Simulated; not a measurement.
# TiS (P-6m2): convergence with n extra bands

Aim: find how far n extra bands must go before the results for TiS settle, at r2SCAN+U. This setting moves, with any that are tied to it; all else stays.

All numbers are computed with an electronic-structure code; they aren't measurements. Logs are shortened: lines on timing, memory, paths and dates and some standing lists are left out, and cuts for length are marked.

### 1 The crystal as given

Symmetry: P-6m2, No. 187, hexagonal system. Conventional cell: a = 3.267 Å, b = 3.267 Å, c = 3.217 Å, α = 90.00°, β = 90.00°, γ = 120.00°. Ti (site symmetry -6m2) has 6 S at 2.48 Å as nearest neighbours. Around S (site symmetry -6m2) lie 6 Ti at 2.48 Å.

The cell comes from a database or a generator and needn't be the stable form of this composition.

### 2 With n extra bands 1

File input.yaml:

```yaml
crystal:
  lattice:
    - [3.2671707815, 0.0, 0.0]
    - [-1.6335853908, 2.8294528953, 0.0]
    - [0.0, 0.0, 3.21706211]
  atoms:
    - { symbol: Ti, position: [0.6666666667, 0.3333333333, 0.0] }
    - { symbol: S, position: [0.0, 0.0, 0.5] }
hamiltonian:
  xc: r2scan
  pseudopotentials: { kind: paw }
  hubbard: { sites: [{ species: Ti, l: d, u_eff: 3.0 }] }
kpoints:
  mp_grid: { grid: [8, 8, 7] }
scf:
  occupations: { method: fermi_dirac, width: 0.05 }
  n_extra_bands: 1
output:
  forces: true
  stress: true
  eigenvalues: true
```

Potentials or basis: built-in PAW.

Run with:

```sh
$ dft run input.yaml --threads 2 --pin off --max-ram 5632MiB --backend cpu --events-out ev --progress --plain --runs-dir out
```

It took 4.8 s on 2 threads of Intel Xeon at 2.50GHz (Skylake/Cascade Lake), shared host; peak memory 0.36 GiB.

The calculation stopped without meeting its thresholds.

### 3 With n extra bands 2

input.yaml: that of step 2 with these lines changed.

```diff
@@ -16,3 +16,3 @@
   occupations: { method: fermi_dirac, width: 0.05 }
-  n_extra_bands: 1
+  n_extra_bands: 2
 output:
```

Potentials or basis: built-in PAW.

Run with:

```sh
$ dft run input.yaml --threads 2 --pin off --max-ram 5632MiB --backend cpu --events-out ev --progress --plain --runs-dir out
```

It took 6.4 s on 2 threads of Intel Xeon at 2.50GHz (Skylake/Cascade Lake), shared host; peak memory 0.4 GiB.

What came out:

```
Free energy            : -3410.4401 eV
Pressure               : 4.0 GPa
Band gap on the k mesh : none (metal or under the smearing width)
```

### 4 With n extra bands 4

input.yaml: that of step 3 with these lines changed.

```diff
@@ -16,3 +16,3 @@
   occupations: { method: fermi_dirac, width: 0.05 }
-  n_extra_bands: 2
+  n_extra_bands: 4
 output:
```

Run with:

```sh
$ dft run input.yaml --threads 2 --pin off --max-ram 5632MiB --backend cpu --events-out ev --progress --plain --runs-dir out
```

Wall time 6 s (2 threads of Intel Xeon at 2.50GHz (Skylake/Cascade Lake), shared host); peak memory 0.4 GiB.

What came out:

| Property | Result |
| --- | --- |
| Free energy | -3410.4401 eV |
| Pressure | 4.0 GPa |
| Band gap on the k mesh | none (metal or under the smearing width) |

### 5 With n extra bands 8

input.yaml: that of step 4 with these lines changed.

```diff
@@ -16,3 +16,3 @@
   occupations: { method: fermi_dirac, width: 0.05 }
-  n_extra_bands: 4
+  n_extra_bands: 8
 output:
```

Run with:

```sh
$ dft run input.yaml --threads 2 --pin off --max-ram 5632MiB --backend cpu --events-out ev --progress --plain --runs-dir out
```

Run time: 6.5 s. Hardware: 2 threads of Intel Xeon at 2.50GHz (Skylake/Cascade Lake), shared host; peak memory 0.4 GiB.

It converged, with:

| Property | Result |
| --- | --- |
| Free energy | -3410.4401 eV |
| Pressure | 4.0 GPa |
| Band gap on the k mesh | none (metal or under the smearing width) |

### 6 With n extra bands 16

input.yaml: that of step 5 with these lines changed.

```diff
@@ -16,3 +16,3 @@
   occupations: { method: fermi_dirac, width: 0.05 }
-  n_extra_bands: 8
+  n_extra_bands: 16
 output:
```

Potentials or basis: built-in PAW.

Run with:

```sh
$ dft run input.yaml --threads 2 --pin off --max-ram 5632MiB --backend cpu --events-out ev --progress --plain --runs-dir out
```

Run time: 7.2 s. Hardware: 2 threads of Intel Xeon at 2.50GHz (Skylake/Cascade Lake), shared host; peak memory 0.4 GiB.

Results (log left out):

```yaml
Free_energy: -3410.4401 eV
Pressure: 4.0 GPa
Band_gap_on_the_k_mesh: none (metal or under the smearing width)
```

### 7 With n extra bands 32

input.yaml: that of step 6 with these lines changed.

```diff
@@ -16,3 +16,3 @@
   occupations: { method: fermi_dirac, width: 0.05 }
-  n_extra_bands: 16
+  n_extra_bands: 32
 output:
```

Potentials or basis: built-in PAW.

Run with:

```sh
$ dft run input.yaml --threads 2 --pin off --max-ram 5632MiB --backend cpu --events-out ev --progress --plain --runs-dir out
```

The log of the run:

```text
Warning: RAYON_NUM_THREADS=2 ignored (pool sized by the plan → 2); use --threads N
Ti: projections on atomic orbitals take those of the free atom [Ne] 3s2 3p6 3d2 4s2, of charge +0.00 (hamiltonian.pseudopotentials.projection_atoms); the dataset's partial waves leave at most 4.1e-7 of an orbital's norm unspanned inside its sphere
S: projections on atomic orbitals take those of the free atom [Ne] 3s2 3p4, of charge +0.00 (hamiltonian.pseudopotentials.projection_atoms); the dataset's partial waves leave at most 1.6e-7 of an orbital's norm unspanned inside its sphere
scf.n_extra_bands = 32 over 9 filled bands (N_el = 18.0): the run solves 41 bands
Engine: dft, x86_64-unknown-linux-gnu
Pseudopotentials: kind: paw
Pseudopotential: Ti, paw, valence charge 12, recommended cutoff 500 eV (meta_gga), Ti.paw
Pseudopotential: S, paw, valence charge 6, recommended cutoff 500 eV (meta_gga), S.paw
Functional definition: r2SCAN
  parameter k0 = 0.174
  parameter k1 = 0.065
  parameter a1 = 4.9479
  exchange = r2scan_x(k0 = k0, k1 = k1, a1 = a1)
  correlation = r2scan_c
Crystal: 2 atoms, lattice volume = 29.740 Å³
Basis set: ecut = 500 eV, 761 PW (Γ), exchange–correlation on 96×96×96 points (64 copies of the dense FFT grid, shifted against one another)
Bands: 41, of which v1, the nominal top of the filled ones, is band 9 counted from 1 (8 counted from 0)
Symmetry: 12 space group operations
Space group: P-6m2 (ITA 187), of the structure as read, at distance tolerance 3.1e-5 Å
k-points: 40 of 448 (time reversal used)
Non-local potential: Ti, projectors of the file, l = 0: 3, l = 1: 2, l = 2: 3, l = 3: 1
Non-local potential: S, projectors of the file, l = 0: 2, l = 1: 2, l = 2: 2
PAW form: soft (Blöchl's): semilocal exchange-correlation on the pseudo side does not see the compensation charge
PAW frozen core: Ti, regenerated for the run's functional (the file was generated under x = pbe(κ = 0.804, μ = 0.2195149727645171), c = pbe(β = 0.06672455060314922))
PAW frozen core: S, regenerated for the run's functional (the file was generated under x = pbe(κ = 0.804, μ = 0.2195149727645171), c = pbe(β = 0.06672455060314922))
PAW one-centre angular grid: Ti, 590 points (default); XC on 160 Gauss nodes
PAW one-centre angular grid: S, 302 points (default); XC on 160 Gauss nodes
Initial density: superposition of atomic densities (chi_scale 0.1, normalization cell, long waves kept (reshape's long-wave potential 0.00 eV rms))
Initial wavefunctions: pseudopotential atomic-orbital guess
Functional: x = r2scan, c = r2scan; τ floored in thin density (d = 2e-4 eV/Å³)
iter 1 solved again at ethr=1.01e-3 eV; its pass at ethr=3.10e-3 eV (dr2=1.82e-1 eV) is discarded
SCF iter   1: F=—  HF=-3410.080580 eV  |F-HF|=—  |Δ(HF+E_count)|=         —  Δρ=3.16e-2  dr2=1.88e-1  dr2_τ=1.97e-2  ethr=1.01e-3  ⟨swp⟩=3.1  Hψ=10254  notcnv=0
preconditioner: auto → none  [insulator: Δε(μ)=0.188 eV  Ē_g=31.619 eV  σ=0.050 eV  W_gap=0.62  n_scr=8 (ndim 8)  ℏωp=21.5 eV  f_vac=0.000  D(μ)=0.45/eV (n_scr^D=0)  ε∞_Penn≈1.5]
SCF iter   2: F=—  HF=-3410.352283 eV  |F-HF|=—  |Δ(HF+E_count)|=   2.72e-1  Δρ=1.59e-2  dr2=3.51e-2  dr2_τ=2.12e-3  ethr=1.01e-3  ⟨swp⟩=2.2  Hψ=2926  notcnv=0
SCF iter   3: F=—  HF=-3410.438253 eV  |F-HF|=—  |Δ(HF+E_count)|=   8.60e-2  Δρ=5.94e-3  dr2=8.46e-3  dr2_τ=7.29e-4  ethr=1.95e-4  ⟨swp⟩=3.4  Hψ=3026  notcnv=0  defer=282
SCF iter   4: F=—  HF=-3410.441009 eV  |F-HF|=—  |Δ(HF+E_count)|=   2.76e-3  Δρ=4.49e-3  dr2=7.75e-3  dr2_τ=4.74e-4  ethr=4.70e-5  ⟨swp⟩=2.2  Hψ=2189  notcnv=0  defer=784
SCF iter   5: F=—  HF=-3410.439594 eV  |F-HF|=—  |Δ(HF+E_count)|=   1.41e-3  Δρ=1.19e-3  dr2=1.54e-4  dr2_τ=1.13e-5  ethr=4.31e-5  ⟨swp⟩=2.2  Hψ=1232  notcnv=0  defer=803
SCF iter   6: F=—  HF=-3410.440013 eV  |F-HF|=—  |Δ(HF+E_count)|=   4.19e-4  Δρ=3.69e-4  dr2=1.76e-5  dr2_τ=8.01e-7  ethr=8.54e-7  ⟨swp⟩=2.1  Hψ=1056  notcnv=0  defer=803
SCF iter   7: F=—  HF=-3410.440058 eV  |F-HF|=—  |Δ(HF+E_count)|=   4.42e-5  Δρ=5.00e-5  dr2=3.67e-7  dr2_τ=1.56e-8  ethr=9.80e-8  ⟨swp⟩=2.0  Hψ=1082  notcnv=0  defer=803
SCF iter   8: F=-3410.440059 eV  HF=-3410.440059 eV  |F-HF|=1.80e-8  |Δ(HF+E_count)|=   1.10e-6  Δρ=1.14e-5  dr2=2.59e-8  dr2_τ=1.02e-9  ethr=5.56e-10  ⟨swp⟩=8.3  Hψ=8627  notcnv=0
SCF 1 converged in 8 iterations: F = -3410.440059 eV  dr2 = 2.59e-8
SCF converged after 8 iterations
Free energy (F): -3410.440059 eV
Harris-Foulkes:  -3410.440059 eV  (|F-HF|=1.80e-8)
Internal energy: -3410.437772 eV  (E = F + TS)
E sigma→0 (E₀):  -3410.438915 eV
Entropy (-TS):   -0.002287 eV (-1.143 meV/atom)
Fermi energy:    13.998360 eV
--- Per-component energies (eV) ---
  E_band       = -147.377224
  E_kinetic    = 383.908301
  E_local      = -923.077439  (includes V_loc(G=0)·N_el)
  E_nonlocal   = 34.803883
  E_hartree    = 378.787870
  E_xc         = -187.463919
  E_vxc        = -230.972789  (∫ρ·V_xc dr)
  E_hubbard    = 3.013502  (on-site DFT+U / exact-exchange correction)
  E_vhub       = 1.628225  (the Hubbard potential's part of the band-sum identity)
  E_paw        = -1666.023618  (= ΣΔE_a)
  E_vpaw       = -184.704628  (= ΣTr[D̂ρ^β])
  E_aug_tail   = 0.000091  (compensation charges beyond the density's cutoff)
  E_vtau       = 13.463075  (kinetic-family band-sum trace: ∫τ·v_τ [+ j·A + Jᵃ·Aᵃ] dr)
  E_ewald      = -1434.023219
  E_core_change = -0.363224  (= ΣΔE_core)
  E_smearing   = -0.002287  (= −TS)
  E_closure    = 0.000000  (closes the sum)
  Σ components = -3410.440059   (vs F -3410.440059, Δ=0.00e0)
--- Forces (eV/Å), atoms counted from 1 ---
  atom   1  Ti    -0.00000000     0.00000000    -0.00000000
  atom   2  S     -0.00000000     0.00000000    -0.00000000
  max |Σ_I F_I| component: 2.31e-17 eV/Å
--- Stress (GPa, compression-positive) ---
        4.302494       0.000000      -0.000000
        0.000000       4.302494       0.000000
       -0.000000       0.000000       3.370353
  P = ⅓ Tr σ = 3.9918 GPa (39.918 kbar)
--- Band table (eV; the first three rows and the last of 40) ---
  k-point 0: bands = ["-46.4374", "-21.6525", "-21.5111", "-21.5111", "-2.8287", "10.4417", "10.4417", "10.7465", "11.5380", "15.7489", "15.7489", "16.5210", "16.5210", "17.9383", "21.7810", "22.4236", "22.4236", "27.9412", "27.9412", "30.0034", "31.5220", "36.9045", "36.9045", "37.4308", "40.0542", "40.0542", "41.8511", "41.8511", "43.9611", "47.6576", "50.1041", "50.1041", "53.5261", "54.4693", "55.6941", "55.6941", "56.1831", "59.1509", "59.1510", "67.4229", "68.1605"]
  k-point 1: bands = ["-46.4346", "-21.6878", "-21.5080", "-21.5080", "-2.6009", "9.0063", "10.5672", "10.5672", "12.8416", "14.9864", "14.9864", "16.9627", "16.9627", "18.4550", "22.5388", "22.6816", "22.6816", "27.8696", "27.8696", "29.0281", "30.7431", "37.6175", "37.6175", "38.0006", "38.0006", "38.9082", "43.5813", "44.3085", "44.3085", "45.7263", "50.1882", "50.1882", "53.3874", "54.7642", "55.9080", "55.9080", "58.2838", "58.2838", "58.5940", "65.1881", "66.4343"]
  k-point 2: bands = ["-46.4281", "-21.7667", "-21.5012", "-21.5012", "-2.0169", "6.9430", "10.8673", "10.8673", "14.1883", "14.2000", "14.2000", "16.7864", "16.7864", "19.4286", "23.6353", "23.7767", "23.7767", "27.6536", "27.6536", "28.2280", "29.5562", "34.8409", "34.8409", "39.8696", "40.7794", "40.7794", "41.2369", "45.1493", "46.9920", "46.9920", "50.6623", "50.6623", "54.2844", "54.6077", "54.6077", "55.6368", "57.7294", "57.7294", "61.6743", "62.1339", "62.7014"]
  k-point 39: bands = ["-46.4006", "-21.7712", "-21.6508", "-21.5970", "-0.2788", "7.2372", "7.3638", "8.6492", "13.5253", "15.7361", "16.6035", "16.8499", "17.7898", "18.5678", "19.3586", "22.7295", "25.3527", "28.4470", "30.6537", "33.0287", "35.7099", "36.3262", "37.1240", "38.8352", "39.0239", "39.7394", "41.8198", "43.5524", "46.8854", "47.7338", "48.7497", "49.3890", "49.7827", "51.1965", "52.2820", "53.9585", "54.6035", "55.4635", "55.9493", "57.6557", "59.9625"]
Occupation matrices written to <dir>
```

occupation_matrices:

```text
# The occupation matrices of the corrected shells as a run of the program 0.0.0 ended. An entry of
# hamiltonian.hubbard.sites starts from them by `starting_ns: <path of this file>`, where that key's refused
# combinations let it.
# Free energy -3410.440059 eV.
# projection_atom_Ti: [Ne] 3s2 3p6 3d2 4s2
# projection_atom_S: [Ne] 3s2 3p4
format: dft-occupation-matrices/1
state: converged
spin: unpolarized
projectors: all-electron-ortho-atomic
projection_frame: null
lattice: # Å
  - [3.267170781510821, 2.8867456340372668e-11, 0.0]
  - [-1.6335853907804105, 2.8294528952761953, 0.0]
  - [0.0, 0.0, 3.21706211]
atoms: # fractions of the lattice vectors
  - {symbol: Ti, position: [0.6666666666666666, 0.3333333333333333, 0.0]}
  - {symbol: S, position: [-2.7755575615628914e-17, 0.0, 0.5]}
sites: # a site counts the atoms from 0
  - {site: 0, l: d, shell: 3, starting_ns: [{spin: up, occupation_matrix: site0_d}]} # 2.933 electrons, filled orbitals 0
occupation_matrices: # on the real harmonics m = 0, +1, -1, ... of the Cartesian axes; of spinors up first
  site0_d:
    matrix:
      - [0.3968472434465041, -1.36058971763972e-17, 1.4189861408880114e-17, 5.719938686440208e-17, 2.958371693465001e-17]
      - [-1.432869862472087e-17, 0.19960153529611946, -7.718708959568345e-18, -3.515638976446514e-17, 3.703690082427262e-17]
      - [1.4623542277874316e-17, -7.790989104400712e-18, 0.19960153529611946, -3.2785545470942306e-17, -4.681781210082334e-18]
      - [5.662114570574314e-17, -3.530095005412987e-17, -3.2785545470942306e-17, 0.3351056530036721, 2.0882786791571048e-17]
      - [4.114854010782872e-17, 3.429025532064268e-17, -4.103540051423398e-18, 2.2617510267547855e-17, 0.33510565300367223]
```

It took 9.7 s on 2 threads of Intel Xeon at 2.50GHz (Skylake/Cascade Lake), shared host; peak memory 0.42 GiB.

What came out:

```yaml
Free_energy: -3410.4401 eV
Pressure: 4.0 GPa
Band_gap_on_the_k_mesh: none (metal or under the smearing width)
```

### 8 Result

| n extra bands | energy less the tightest run, at zero smearing (meV/atom) | SCF cycles | CPU time (s) | peak memory (GiB) |
| --- | --- | --- | --- | --- |
| 1 | not converged | - | - | - |
| 2 | 0.00 | 8 | 12 | 0.4 |
| 4 | 0.00 | 8 | 11 | 0.4 |
| 8 | 0.00 | 8 | 12 | 0.4 |
| 16 | 0.00 | 8 | 14 | 0.4 |
| 32 | 0.00 | 8 | 18 | 0.42 |

Against the tightest run, the energy stays within 1 meV/atom from 2 on. The tightest run that finished is the yardstick and may itself not be fully converged.

Caveats: U without spin polarisation on a metal has little footing; the PAW data sets come from PBE, with cores solved anew for the run's functional, which leaves a small shift of forces and pressure.
